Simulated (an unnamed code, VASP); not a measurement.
## Ru, level by level in two programs

```
CELL_PARAMETERS angstrom
2.66923 0.00000 0.00000
-1.33462 2.31162 0.00000
0.00000 0.00000 4.22403
ATOMIC_POSITIONS crystal
Ru 0.66667 0.33333 0.75000
Ru 0.33333 0.66667 0.25000
```

Change from the starting cell: volume scaled by 0.96.

Single points on this cell with VASP 6.6.1 and the unnamed code. Each row is one pair of runs. Alike in all rows: spin: off; k mesh: 11 × 11 × 6; smearing: fermi-dirac, width 0.05 eV; VASP's potentials, cutoff: VASP PAW PBE potentials, release 64 (Ru_pv), 520 eV.

```tsv
level	unnamed code's potentials, cutoff	gap on the k mesh at the Fermi level (eV), VASP	gap on the k mesh at the Fermi level (eV), the unnamed code	pressure (GPa), VASP	pressure (GPa), the unnamed code	largest component of the traceless stress (GPa), VASP	largest component of the traceless stress (GPa), the unnamed code
PBE	unnamed-code PAW, 420 eV	none	none	19.6	19.6	0.60	0.58
PBE	unnamed-code PAW earlier set, 840 eV	none	none	19.6	19.5	0.60	0.56
PBE	PseudoDojo stringent (PBE files), 1143 eV	none	none	19.6	20.2	0.60	0.62
PBE	JTH PAW, 1800 eV	none	none	19.6	19.3	0.60	0.63
PBE	SPMS NC, 653 eV	none	none	19.6	20.4	0.60	0.63
PBE	PseudoDojo standard (PBE files), 1143 eV	none	none	19.6	20.2	0.60	0.62
PBE	unnamed-code NC, 1143 eV	none	none	19.6	19.5	0.60	0.56
PBEsol	unnamed-code PAW, 420 eV	none	none	8.0	8.1	0.28	0.26
```

Pressure (GPa): the two programs differ by at most 0.87; largest component of the traceless stress (GPa): the two programs differ by at most 0.048.

A gap of «none» marks a metal or a gap that the smearing closes.

Caveats: the PAW data sets were made with another functional, which shifts forces and pressure a little (VASP); the PAW data sets come from PBE, with cores solved anew for the run's functional, which leaves a small shift of forces and pressure (unnamed code).

Wall times: PBE single point in the unnamed code (7 runs), 1.3 to 4.7 s each on 1 to 2 threads; PBEsol single point in the unnamed code, 2.1 s on one thread. They ran on various AMD EPYC, Arm Neoverse and Intel Xeon processors. The times give a sense of scale, and aren't a controlled comparison. The hosts were shared with other jobs. The unnamed code was a development build.
